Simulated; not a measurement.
YSb:

```
CELL_PARAMETERS angstrom
0.00000 3.09500 3.09500
3.09500 0.00000 3.09500
3.09500 3.09500 0.00000
ATOMIC_POSITIONS crystal
Sb 0.00000 0.00000 0.00000
Y 0.50000 0.50000 0.50000
```

Base run:

| Item | Value |
| --- | --- |
| Program | unnamed code |
| Functional | PBEsol |
| Potentials or basis | built-in PAW |
| Cutoff | 420 eV |
| Density cutoff | 1680 eV |
| k mesh | 8 × 8 × 8 |
| Occupations | fermi-dirac, width 0.05 eV |
| Spin | no spin polarisation |
| Hubbard terms | Y d U = 8 eV |

Its results: band gap on the k mesh 1.52 eV, indirect (least direct gap 2.01 eV); pressure 9.3 GPa.

Task: The run is repeated on the same cell with these changes: hubbard terms from Y d U = 8 eV to Y d U = 5 eV. What comes out?

Result: Band gap on the k mesh 0.36 eV, indirect (least direct gap 1.46 eV); pressure 4.8 GPa.

Caveats: spin-orbit coupling is left out, which moves the levels of the heavy elements; the PAW data sets come from PBE, with cores solved anew for the run's functional, which leaves a small shift of forces and pressure; the U is typed as a test and isn't derived for this compound.

Not every run made on this cell is shown here.

Of two timed runs behind this (PBEsol+U band structure; inputs of 2 atoms), the shorter needed 3.9 s of wall time and the longer 4 s, on 2 threads of Arm Neoverse V1. The hosts were shared, so the times are rough. The program was a development build.
